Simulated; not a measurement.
**AlP: under pressure**

The task, for AlP: tighten the relaxation for response calculations and follow cell and modes under pressure.

The COD entry's cell or inner coordinates are ideal or old and differ from later refinements, so a difference from it is no clean test against experiment.

Method: DFT PBE, scalar-relativistic, plane waves, PAW.

1 further run of the same task is left out (set aside as unsound or not needed).

**The experiment to reproduce.**

A printed reference work, textbook reports, for a bulk crystal of AlP at 298 K: lattice constant a 5.4635 ± 0.0004 Å.

How close the calculation comes is told below.

## Step 1: The starting structure

The structure is cubic, space group F-43m (No. 216). The conventional cell has a = 5.507 Å, b = 5.507 Å, c = 5.507 Å, α = 90.00°, β = 90.00°, γ = 90.00°. Al (site symmetry -43m) has 4 P at 2.38 Å as nearest neighbours. P (site symmetry -43m) is surrounded by 4 Al at 2.38 Å.

Coordinates:

```cif
data_structure
_symmetry_space_group_name_H-M 'F-43m'
_symmetry_Int_Tables_number 216
_cell_length_a 5.5068
_cell_length_b 5.5068
_cell_length_c 5.5068
_cell_angle_alpha 90.000
_cell_angle_beta 90.000
_cell_angle_gamma 90.000
_cell_volume 166.99
loop_
_atom_site_label
_atom_site_type_symbol
_atom_site_symmetry_multiplicity
_atom_site_Wyckoff_symbol
_atom_site_fract_x
_atom_site_fract_y
_atom_site_fract_z
_atom_site_occupancy
Al1 Al 4 a 0.00000 0.00000 0.00000 1
P1 P 4 c 0.25000 0.25000 0.25000 1
```

It is the result of an earlier relaxation at this level (volume 20.87 Å³/atom; gap on the mesh: 1.63 eV).

## Step 2: Tight relaxation for the response runs

Response functions are second derivatives at a minimum, so forces and stress are first brought close to zero on the mesh and occupations that the response runs use.

File input.yaml:

```yaml
crystal:
  lattice:
    - [0.0, 2.7534005734, 2.7534005734]
    - [2.7534005734, 0.0, 2.7534005734]
    - [2.7534005734, 2.7534005734, 0.0]
  atoms:
    - { symbol: Al, position: [0.0, 0.0, 0.0] }
    - { symbol: P, position: [0.75, 0.75, 0.75] }
basis:
  ecutwfc: 420
kpoints:
  mp_grid: { grid: [8, 8, 8] }
hamiltonian:
  xc: pbe
scf:
  occupations: { method: fixed }
output:
  forces: true
  stress: true
  eigenvalues: true
relax:
  adjacent_minimum: "off"
  f_tol: 0.001
  max_steps: 60
  cell: { stress_tol: 0.01 }
```

The run is started by

```sh
$ dft run input.yaml --threads 1 --pin off --max-ram 1228MiB --backend cpu --events-out ev --progress --plain --runs-dir out
```

Standard output, cut to the lines that bear on the results:

```text
Warning: RAYON_NUM_THREADS=1 ignored (pool sized by the plan → 1); use --threads N
[...]
Pseudopotentials: kind: paw
Pseudopotential: Al, paw, valence charge 3, recommended cutoff 420 eV (normal), Al.paw
Pseudopotential: P, paw, valence charge 5, recommended cutoff 420 eV (normal), P.paw
Functional definition: PBE
[...]
Crystal: 2 atoms, lattice volume = 41.748 Å³
Basis set: ecut = 420 eV, 869 PW (Γ), exchange–correlation on 54×54×54 points (8 copies of the dense FFT grid, shifted against one another)
Bands: 8, of which v1, the nominal top of the filled ones, is band 4 counted from 1 (3 counted from 0)
Symmetry: 24 space group operations
Space group: F-43m (ITA 216), of the structure as read, at distance tolerance 3.5e-5 Å
[...]
  P = ⅓ Tr σ = 0.0001 GPa (0.001 kbar)
--- Band table (eV; the first three rows and the last of 29) ---
  k-point 0: bands = ["-6.5557", "4.7962", "4.7962", "4.7962", "7.8814", "9.3227", "9.3227", "9.3227"]
[...]
--- Relaxed structure (3 steps of the walk, 3 accepted, 1 SCFs on fresh bases) ---
  F+E_penalty+E_count = -1294.44330166 eV   max|allowed force component| = 5.089e-17 eV/Å   (the final SCF, on the basis selected at the relaxed cell)
  cell:  # Å, volume = 41.7703 Å³
    - [1.2483661480594195e-33, 2.7538855105782303, 2.7538855105782303]
    - [2.7538855105782303, 5.4520480751982814e-33, 2.7538855105782303]
    - [2.7538855105782303, 2.7538855105782303, 5.375617494704848e-33]
  atoms:
    - { symbol: Al, position: [7.16960042816891e-34, -6.03295645784945e-34, -8.306244398488373e-34] }
    - { symbol: P, position: [0.7499999999999999, 0.7499999999999999, 0.7499999999999999] }
```

Run time: 10 s. Hardware: 1 thread of Arm Neoverse N1, shared host; peak memory 0.28 GiB.

Step by step:

| step | energy from step 1 (eV/cell) | largest force component (eV/Å) | pressure (GPa) | volume (Å³) |
| --- | --- | --- | --- | --- |
| 1 | 0.0000 | 0.0000 | 0.04 | 41.75 |
| 2 | 0.0000 | 0.0000 | 0.01 | 41.77 |
| 3 | 0.0000 | 0.0000 | 0.00 | 41.77 |
| 4 | 0.0000 | 0.0000 | 0.00 | 41.77 |

Step 1 is the start. Step 4 repeats the geometry before it on a plane-wave basis chosen anew for that cell, so its energy need not be comparable with the rows above.

Lengths and angles in the start's conventional setting:

|  | before | after | change |
| --- | --- | --- | --- |
| a (Å) | 5.507 | 5.508 | 0.0 % |
| b (Å) | 5.507 | 5.508 | 0.0 % |
| c (Å) | 5.507 | 5.508 | 0.0 % |
| volume (Å³/atom) | 20.87 | 20.89 | +0.1 % |
| shortest distance (Å) | 2.385 | 2.385 | 0.0 % |
| space group (0.01 Å) | F-43m | F-43m | same |

The run keeps the 24 symmetry operations of the start, so it could not have lowered the symmetry.

## Step 3: Relaxing at 12 GPa

At a set pressure the run lowers the enthalpy E + PV, so the energy alone may rise along the way.

input.yaml: that of step 2 with these lines changed.

```diff
@@ -2,5 +2,5 @@
   lattice:
-    - [0.0, 2.7534005734, 2.7534005734]
-    - [2.7534005734, 0.0, 2.7534005734]
-    - [2.7534005734, 2.7534005734, 0.0]
+    - [0.0, 2.7538855106, 2.7538855106]
+    - [2.7538855106, 0.0, 2.7538855106]
+    - [2.7538855106, 2.7538855106, 0.0]
   atoms:
@@ -24,2 +24,2 @@
   max_steps: 60
-  cell: { stress_tol: 0.01 }
+  cell: { stress_tol: 0.02, p_target: 12.0 }
```

The run is started by

```sh
$ dft run input.yaml --threads 1 --pin off --max-ram 1228MiB --backend cpu --events-out ev --progress --plain --runs-dir out
```

Standard output:

```text
Warning: RAYON_NUM_THREADS=1 ignored (pool sized by the plan → 1); use --threads N
Engine: dft, aarch64-unknown-linux-gnu
[... 4 set-up lines as earlier in the session ...]
  parameter kappa = 0.804
  parameter beta = 0.06672455060314922
  exchange = pbe_x(kappa = kappa, mu = beta*pi^2/3)
  correlation = pbe_c(beta = beta)
Crystal: 2 atoms, lattice volume = 41.770 Å³
Basis set: ecut = 420 eV, 869 PW (Γ), exchange–correlation on 54×54×54 points (8 copies of the dense FFT grid, shifted against one another)
Bands: 8, of which v1, the nominal top of the filled ones, is band 4 counted from 1 (3 counted from 0)
[... 2 set-up lines as earlier in the session ...]
k-points: 29 of 512 (time reversal used)
Non-local potential: Al, projectors of the file, l = 0: 2, l = 1: 2, l = 2: 1
Non-local potential: P, projectors of the file, l = 0: 2, l = 1: 2, l = 2: 2
PAW form: soft (Blöchl's): semilocal exchange-correlation on the pseudo side does not see the compensation charge
PAW one-centre angular grid: Al, 110 points (default); XC on 64 Gauss nodes
PAW one-centre angular grid: P, 110 points (default); XC on 64 Gauss nodes
Initial density: superposition of atomic densities (neutral atoms: chi_scale 0, normalization atom), corrected by the library's trained network
Initial wavefunctions: pseudopotential atomic-orbital guess
Functional: x = pbe(κ = 0.804, μ = 0.2195149727645171), c = pbe(β = 0.06672455060314922)
SCF iter   1: F=—  HF=-1294.443588 eV  |F-HF|=—  |Δ(HF+E_count)|=         —  Δρ=1.33e-3  dr2=1.27e-3  ethr=1.77e-3  ⟨swp⟩=5.5  Hψ=1702  notcnv=0  defer=51
preconditioner: auto → none  [insulator: Δε(μ)=1.615 eV  Ē_g=9.844 eV  n_scr=8 (ndim 8)  ℏωp=16.3 eV  f_vac=0.000  ε∞_Penn≈3.7]
SCF iter   2: F=—  HF=-1294.443235 eV  |F-HF|=—  |Δ(HF+E_count)|=   3.53e-4  Δρ=4.00e-4  dr2=5.59e-5  ethr=1.59e-5  ⟨swp⟩=2.7  Hψ=630  notcnv=0  defer=54
SCF iter   3: F=—  HF=-1294.443290 eV  |F-HF|=—  |Δ(HF+E_count)|=   5.50e-5  Δρ=1.72e-4  dr2=8.50e-6  ethr=6.99e-7  ⟨swp⟩=2.0  Hψ=327  notcnv=0  defer=52
SCF iter   4: F=—  HF=-1294.443302 eV  |F-HF|=—  |Δ(HF+E_count)|=   1.17e-5  Δρ=2.08e-5  dr2=3.05e-7  ethr=1.06e-7  ⟨swp⟩=2.7  Hψ=356  notcnv=0  defer=54
iter 5 did not close the SCF: its close was put off for the readings that it lacked (scf_convergence_deferred on its scf_iter line)
SCF iter   5: F=-1294.443302 eV  HF=-1294.443302 eV  |F-HF|=8.02e-9  |Δ(HF+E_count)|=   9.96e-8  Δρ=5.06e-6  dr2=1.51e-8  ethr=3.81e-9  ⟨swp⟩=2.1  Hψ=348  notcnv=0  defer=53
SCF iter   6: F=-1294.443302 eV  HF=-1294.443302 eV  |F-HF|=5.65e-10  |Δ(HF+E_count)|=   1.74e-9  Δρ=1.10e-6  dr2=7.56e-10  ethr=1.89e-10  ⟨swp⟩=7.5  Hψ=1878  notcnv=0
SCF 1 converged in 6 iterations: F = -1294.443302 eV  dr2 = 7.56e-10
relax step   1: F+E_penalty+E_count = -1294.44330166 eV  Δ(F+E_penalty+E_count) = +0.000e0 eV  max|allowed force component| = 2.220e-16 eV/Å  Δτ_max = 0.0000 Å  P = +0.000 GPa  Ω = 41.770 Å³  (6 SCF iters, dr2 threshold 1.00e-7 eV, accepted)
Crystal: 2 atoms, lattice volume = 37.344 Å³
Basis set: ecut = 420 eV, 725 PW (Γ), exchange–correlation on 54×54×54 points (8 copies of the dense FFT grid, shifted against one another)
Initial density: handed on by an earlier stage of this run
Initial wavefunctions: those handed on with the density
iter 1 solved again at ethr=2.99e-4 eV; its pass at ethr=3.10e-3 eV (dr2=2.39e-2 eV) is discarded
SCF iter   1: F=—  HF=-1294.305868 eV  |F-HF|=—  |Δ(HF+E_count)|=         —  Δρ=6.37e-3  dr2=2.38e-2  ethr=2.99e-4  ⟨swp⟩=1.9  Hψ=1961  notcnv=0  defer=38
preconditioner: auto → none  [insulator: Δε(μ)=1.477 eV  Ē_g=10.427 eV  n_scr=8 (ndim 8)  ℏωp=17.2 eV  f_vac=0.000  ε∞_Penn≈3.7]
SCF iter   2: F=—  HF=-1294.297755 eV  |F-HF|=—  |Δ(HF+E_count)|=   8.11e-3  Δρ=2.21e-3  dr2=1.94e-3  ethr=2.98e-4  ⟨swp⟩=3.0  Hψ=407  notcnv=0  defer=52
SCF iter   3: F=—  HF=-1294.297251 eV  |F-HF|=—  |Δ(HF+E_count)|=   5.04e-4  Δρ=5.70e-4  dr2=1.40e-4  ethr=2.43e-5  ⟨swp⟩=3.1  Hψ=398  notcnv=0  defer=52
SCF iter   4: F=—  HF=-1294.297288 eV  |F-HF|=—  |Δ(HF+E_count)|=   3.72e-5  Δρ=1.29e-4  dr2=4.19e-6  ethr=1.74e-6  ⟨swp⟩=2.8  Hψ=388  notcnv=0  defer=50
SCF iter   5: F=-1294.297292 eV  HF=-1294.297292 eV  |F-HF|=2.62e-8  |Δ(HF+E_count)|=   3.53e-6  Δρ=7.96e-6  dr2=1.94e-8  ethr=2.50e-9  ⟨swp⟩=8.4  Hψ=1942  notcnv=0
SCF 2 converged in 5 iterations: F = -1294.297292 eV  dr2 = 1.94e-8
relax step   2: F+E_penalty+E_count = -1294.29729186 eV  Δ(F+E_penalty+E_count) = +1.460e-1 eV  max|allowed force component| = 4.510e-17 eV/Å  Δτ_max = 0.0000 Å  P = +11.688 GPa  Ω = 37.344 Å³  energy of the carried Pulay correction = +8.679e-4 eV  (5 SCF iters, dr2 threshold 2.00e-7 eV, accepted)
Crystal: 2 atoms, lattice volume = 37.239 Å³
iter 1 solved again at ethr=2.20e-7 eV; its pass at ethr=3.10e-3 eV (dr2=1.76e-5 eV) is discarded
SCF iter   1: F=—  HF=-1294.289497 eV  |F-HF|=—  |Δ(HF+E_count)|=         —  Δρ=1.70e-4  dr2=1.77e-5  ethr=2.20e-7  ⟨swp⟩=2.3  Hψ=1746  notcnv=0  defer=17
preconditioner: auto → none  [insulator: Δε(μ)=1.393 eV  Ē_g=10.411 eV  n_scr=8 (ndim 8)  ℏωp=17.2 eV  f_vac=0.000  ε∞_Penn≈3.7]
SCF iter   2: F=—  HF=-1294.289524 eV  |F-HF|=—  |Δ(HF+E_count)|=   2.62e-5  Δρ=5.91e-5  dr2=1.47e-6  ethr=2.20e-7  ⟨swp⟩=2.1  Hψ=346  notcnv=0  defer=17
SCF iter   3: F=-1294.289524 eV  HF=-1294.289523 eV  |F-HF|=2.14e-8  |Δ(HF+E_count)|=   1.56e-7  Δρ=1.58e-5  dr2=1.05e-7  ethr=2.50e-9  ⟨swp⟩=8.0  Hψ=1698  notcnv=0
SCF 3 converged in 3 iterations: F = -1294.289524 eV  dr2 = 1.05e-7
relax step   3: F+E_penalty+E_count = -1294.28952352 eV  Δ(F+E_penalty+E_count) = +7.768e-3 eV  max|allowed force component| = 5.782e-17 eV/Å  Δτ_max = 0.0000 Å  P = +12.050 GPa  Ω = 37.239 Å³  energy of the carried Pulay correction = +8.897e-4 eV  (3 SCF iters, dr2 threshold 2.00e-7 eV, accepted)
Crystal: 2 atoms, lattice volume = 37.254 Å³
iter 1 solved again at ethr=1.70e-9 eV; its pass at ethr=3.10e-3 eV (dr2=1.36e-7 eV) is discarded
SCF iter   1: F=—  HF=-1294.290582 eV  |F-HF|=—  |Δ(HF+E_count)|=         —  Δρ=1.73e-5  dr2=1.32e-7  ethr=1.70e-9  ⟨swp⟩=2.3  Hψ=1748  notcnv=0
preconditioner: auto → none  [insulator: Δε(μ)=1.391 eV  Ē_g=10.408 eV  n_scr=8 (ndim 8)  ℏωp=17.2 eV  f_vac=0.000  ε∞_Penn≈3.7]
SCF iter   2: F=—  HF=-1294.290613 eV  |F-HF|=—  |Δ(HF+E_count)|=   3.12e-5  Δρ=5.66e-6  dr2=1.06e-8  ethr=1.65e-9  ⟨swp⟩=2.0  Hψ=341  notcnv=0
SCF iter   3: F=-1294.290613 eV  HF=-1294.290613 eV  |F-HF|=5.76e-10  |Δ(HF+E_count)|=  9.30e-10  Δρ=1.86e-6  dr2=8.51e-10  ethr=7.89e-11  ⟨swp⟩=6.8  Hψ=1481  notcnv=0
SCF 4 converged in 3 iterations: F = -1294.290613 eV  dr2 = 8.51e-10
relax step   4: F+E_penalty+E_count = -1294.29061346 eV  Δ(F+E_penalty+E_count) = -1.090e-3 eV  max|allowed force component| = 4.221e-17 eV/Å  Δτ_max = 0.0000 Å  P = +12.000 GPa  Ω = 37.254 Å³  energy of the carried Pulay correction = +8.867e-4 eV  (3 SCF iters, dr2 threshold 6.31e-9 eV, accepted)
Initial wavefunctions: pseudopotential atomic-orbital guess (no wavefunctions were taken with the density)
iter 1 solved again at ethr=1.47e-7 eV; its pass at ethr=3.10e-3 eV (dr2=1.18e-5 eV) is discarded
SCF iter   1: F=—  HF=-1294.290078 eV  |F-HF|=—  |Δ(HF+E_count)|=         —  Δρ=5.56e-5  dr2=1.08e-7  ethr=1.47e-7  ⟨swp⟩=3.2  Hψ=2447  notcnv=0  defer=57
preconditioner: auto → none  [insulator: Δε(μ)=1.392 eV  Ē_g=10.408 eV  n_scr=8 (ndim 8)  ℏωp=17.2 eV  f_vac=0.000  ε∞_Penn≈3.7]
SCF iter   2: F=—  HF=-1294.290111 eV  |F-HF|=—  |Δ(HF+E_count)|=   3.30e-5  Δρ=2.81e-5  dr2=2.69e-8  ethr=1.34e-9  ⟨swp⟩=2.1  Hψ=354  notcnv=0  defer=49
SCF iter   3: F=—  HF=-1294.290111 eV  |F-HF|=—  |Δ(HF+E_count)|=   5.40e-7  Δρ=2.12e-6  dr2=8.38e-10  ethr=3.36e-10  ⟨swp⟩=2.0  Hψ=348  notcnv=0  defer=49
SCF iter   4: F=—  HF=-1294.290111 eV  |F-HF|=—  |Δ(HF+E_count)|=   1.92e-9  Δρ=4.89e-7  dr2=4.58e-11  ethr=1.05e-11  ⟨swp⟩=2.1  Hψ=351  notcnv=0  defer=49
SCF iter   5: F=—  HF=-1294.290111 eV  |F-HF|=—  |Δ(HF+E_count)|=  8.25e-11  Δρ=9.72e-8  dr2=5.00e-12  ethr=1.00e-12  ⟨swp⟩=2.2  Hψ=340  notcnv=0  defer=49
SCF iter   6: F=-1294.290111 eV  HF=-1294.290111 eV  |F-HF|=2.27e-13  |Δ(HF+E_count)|=  1.36e-12  Δρ=1.85e-8  dr2=1.64e-13  ethr=1.00e-12  ⟨swp⟩=9.9  Hψ=1725  notcnv=0
SCF 5 converged in 6 iterations: F = -1294.290111 eV  dr2 = 1.64e-13
relax step   5: F+E_penalty+E_count = -1294.29011114 eV  Δ(F+E_penalty+E_count) = +5.023e-4 eV  max|allowed force component| = 6.187e-17 eV/Å  Δτ_max = 0.0000 Å  P = +11.976 GPa  Ω = 37.254 Å³  stress off target by 2.43e-2 GPa  SCF on the basis re-selected at this cell (its energy is not comparable with the rows above)  (6 SCF iters)
basis re-selected at this cell: Δ(F+E_penalty+E_count) = +5.023e-4 eV, ΔP = -0.024 GPa vs the last step (what re-selecting the basis moved, of the pressure what is left beyond the Pulay correction that the steps carried, after the strain that the cell walked since its last selection, with what the two solves' SCF thresholds leave and, on support functions, any second-order correction that the steps lacked; it is no measure of the basis error at this ecutwfc). This SCF's stress stands 2.43e-2 GPa from its target on what of the cell is left free (relax.cell.stress_tol is 2.00e-2 GPa) and its largest allowed force component is 6.19e-17 eV/Å (relax.f_tol is 1.00e-3 eV/Å): not within both, so this SCF does not close the relaxation
Crystal: 2 atoms, lattice volume = 37.247 Å³
iter 1 solved again at ethr=9.44e-10 eV; its pass at ethr=3.10e-3 eV (dr2=7.55e-8 eV) is discarded
SCF iter   1: F=—  HF=-1294.289554 eV  |F-HF|=—  |Δ(HF+E_count)|=         —  Δρ=1.15e-5  dr2=7.64e-8  ethr=9.44e-10  ⟨swp⟩=2.3  Hψ=1708  notcnv=0
preconditioner: auto → none  [insulator: Δε(μ)=1.391 eV  Ē_g=10.409 eV  n_scr=8 (ndim 8)  ℏωp=17.2 eV  f_vac=0.000  ε∞_Penn≈3.7]
SCF iter   2: F=—  HF=-1294.289585 eV  |F-HF|=—  |Δ(HF+E_count)|=   3.11e-5  Δρ=3.82e-6  dr2=6.01e-9  ethr=9.44e-10  ⟨swp⟩=2.1  Hψ=346  notcnv=0
SCF iter   3: F=-1294.289585 eV  HF=-1294.289585 eV  |F-HF|=5.28e-11  |Δ(HF+E_count)|=  9.73e-10  Δρ=9.45e-7  dr2=2.67e-10  ethr=1.85e-11  ⟨swp⟩=6.3  Hψ=1416  notcnv=0
SCF 6 converged in 3 iterations: F = -1294.289585 eV  dr2 = 2.67e-10
relax step   6: F+E_penalty+E_count = -1294.28958468 eV  Δ(F+E_penalty+E_count) = +5.265e-4 eV  max|allowed force component| = 1.156e-17 eV/Å  Δτ_max = 0.0000 Å  P = +12.000 GPa  Ω = 37.247 Å³  energy of the carried Pulay correction = +1.691e-6 eV  (3 SCF iters, dr2 threshold 1.48e-9 eV, accepted)
iter 1 solved again at ethr=1.38e-7 eV; its pass at ethr=3.10e-3 eV (dr2=1.10e-5 eV) is discarded
SCF iter   1: F=—  HF=-1294.289554 eV  |F-HF|=—  |Δ(HF+E_count)|=         —  Δρ=1.78e-6  dr2=1.07e-9  ethr=1.38e-7  ⟨swp⟩=3.2  Hψ=2447  notcnv=0  defer=57
eigensolver tolerance schedule: the retry pair's looser diagonalisation over-reported the residual by 10332.65 of it (diagonalisation noise at 0.85 of the residual, at the tolerance the schedule requests for it); recorded, not acted on — ethr = c·dr2/N_el stays at c = 1.0e-1
SCF iter   2: F=—  HF=-1294.289585 eV  |F-HF|=—  |Δ(HF+E_count)|=   3.04e-5  Δρ=1.07e-6  dr2=4.76e-10  ethr=1.33e-11  ⟨swp⟩=3.7  Hψ=492  notcnv=0  defer=49
SCF iter   3: F=—  HF=-1294.289585 eV  |F-HF|=—  |Δ(HF+E_count)|=  7.23e-11  Δρ=6.07e-7  dr2=1.00e-10  ethr=5.94e-12  ⟨swp⟩=2.0  Hψ=316  notcnv=0  defer=49
SCF iter   4: F=—  HF=-1294.289585 eV  |F-HF|=—  |Δ(HF+E_count)|=  3.50e-11  Δρ=8.65e-8  dr2=3.83e-12  ethr=1.25e-12  ⟨swp⟩=2.7  Hψ=363  notcnv=0  defer=49
SCF iter   5: F=-1294.289585 eV  HF=-1294.289585 eV  |F-HF|=9.09e-13  |Δ(HF+E_count)|=  4.55e-13  Δρ=8.19e-8  dr2=2.34e-12  ethr=1.00e-12  ⟨swp⟩=9.7  Hψ=1719  notcnv=0
SCF 7 converged in 5 iterations: F = -1294.289585 eV  dr2 = 2.34e-12
relax step   7: F+E_penalty+E_count = -1294.28958468 eV  Δ(F+E_penalty+E_count) = -2.547e-11 eV  max|allowed force component| = 3.701e-17 eV/Å  Δτ_max = 0.0000 Å  P = +12.000 GPa  Ω = 37.247 Å³  stress off target by 1.50e-4 GPa  SCF on the basis re-selected at this cell (its energy is not comparable with the rows above)  (5 SCF iters)
basis re-selected at this cell: Δ(F+E_penalty+E_count) = -2.547e-11 eV, ΔP = -0.000 GPa vs the last step (what re-selecting the basis moved, of the pressure what is left beyond the Pulay correction that the steps carried, after the strain that the cell walked since its last selection, with what the two solves' SCF thresholds leave and, on support functions, any second-order correction that the steps lacked; it is no measure of the basis error at this ecutwfc). This SCF's stress stands 1.50e-4 GPa from its target on what of the cell is left free (relax.cell.stress_tol is 2.00e-2 GPa) and its largest allowed force component is 3.70e-17 eV/Å (relax.f_tol is 1.00e-3 eV/Å): within both
SCF converged after 5 iterations
Free energy (F): -1294.289585 eV
Harris-Foulkes:  -1294.289585 eV  (|F-HF|=9.09e-13)
Internal energy: -1294.289585 eV  (E = F + TS)
E sigma→0 (E₀):  -1294.289585 eV
Fermi energy:    5.933546 eV
--- Per-component energies (eV) ---
  E_band       = 10.180638
  E_kinetic    = 96.946687
  E_local      = -75.695475  (includes V_loc(G=0)·N_el)
  E_nonlocal   = 45.593690
  E_hartree    = 23.364449
  E_xc         = -102.824611
  E_vxc        = -91.717418  (∫ρ·V_xc dr)
  E_paw        = -1037.288900  (= ΣΔE_a)
  E_vpaw       = -11.675748  (= ΣTr[D̂ρ^β])
  E_aug_tail   = 0.000001  (compensation charges beyond the density's cutoff)
  E_ewald      = -244.385426
  E_smearing   = -0.000000  (= −TS)
  E_closure    = 0.000000  (closes the sum)
  Σ components = -1294.289585   (vs F -1294.289585, Δ=0.00e0)
--- Forces (eV/Å), atoms counted from 1 ---
  atom   1  Al     0.00000000     0.00000000     0.00000000
  atom   2  P      0.00000000    -0.00000000    -0.00000000
  max |Σ_I F_I| component: 2.78e-17 eV/Å
--- Stress (GPa, compression-positive) ---
       12.000150       0.000000      -0.000000
        0.000000      12.000150       0.000000
        0.000000       0.000000      12.000150
  P = ⅓ Tr σ = 12.0001 GPa (120.001 kbar)
--- Band table (eV; the first three rows and the last of 29) ---
  k-point 0: bands = ["-6.0974", "5.9335", "5.9335", "5.9335", "10.0108", "10.6168", "10.6168", "10.6168"]
  k-point 1: bands = ["-5.9072", "4.6770", "5.7734", "5.7734", "10.1144", "10.9232", "10.9232", "11.4742"]
  k-point 2: bands = ["-5.3679", "2.5937", "5.4590", "5.4590", "9.6123", "11.2053", "11.2053", "13.4641"]
  k-point 28: bands = ["-3.3708", "0.7875", "2.4200", "2.8224", "10.2576", "12.1167", "12.2995", "12.6046"]
--- Relaxed structure (5 steps of the walk, 5 accepted, 2 SCFs on fresh bases) ---
  F+E_penalty+E_count = -1294.28958468 eV   max|allowed force component| = 3.701e-17 eV/Å   (the final SCF, on the basis selected at the relaxed cell)
  cell:  # Å, volume = 37.2466 Å³
    - [-2.0126719529937584e-33, 2.650650097536177, 2.650650097536177]
    - [2.650650097536177, 1.3782981348982568e-32, 2.650650097536177]
    - [2.650650097536177, 2.650650097536177, 1.1821263116317768e-32]
  atoms:
    - { symbol: Al, position: [2.117719342507077e-33, -2.0725529857009405e-33, -2.216793931630215e-33] }
    - { symbol: P, position: [0.7499999999999999, 0.7499999999999999, 0.7499999999999999] }
```

Run time: 17 s. Hardware: 1 thread of Arm Neoverse N1, shared host; peak memory 0.28 GiB.

Step by step:

| step | E - E(step 1) (eV/cell) | largest force component (eV/Å) | pressure (GPa) | volume (Å³) |
| --- | --- | --- | --- | --- |
| 1 | 0.0000 | 0.0000 | 0.00 | 41.77 |
| 2 | 0.1460 | 0.0000 | 11.69 | 37.34 |
| 3 | 0.1538 | 0.0000 | 12.05 | 37.24 |
| 4 | 0.1527 | 0.0000 | 12.00 | 37.25 |
| 5 | 0.1532 | 0.0000 | 11.98 | 37.25 |
| 6 | 0.1537 | 0.0000 | 12.00 | 37.25 |
| 7 | 0.1537 | 0.0000 | 12.00 | 37.25 |

Step 1 is the start. Steps 5, 7 each repeat the geometry before them on a plane-wave basis chosen anew, so the energy can jump there without any move.

Lengths and angles in the start's conventional setting:

«Before» is this run's own start.

|  | before | after | change |
| --- | --- | --- | --- |
| a (Å) | 5.508 | 5.301 | -3.7 % |
| b (Å) | 5.508 | 5.301 | -3.7 % |
| c (Å) | 5.508 | 5.301 | -3.7 % |
| volume (Å³/atom) | 20.89 | 18.62 | -10.8 % |
| shortest distance (Å) | 2.385 | 2.296 | -3.7 % |
| space group (0.01 Å) | F-43m | F-43m | same |

The run keeps the 24 symmetry operations of the start, so it could not have lowered the symmetry.

(Continued in part 2 of 2.)
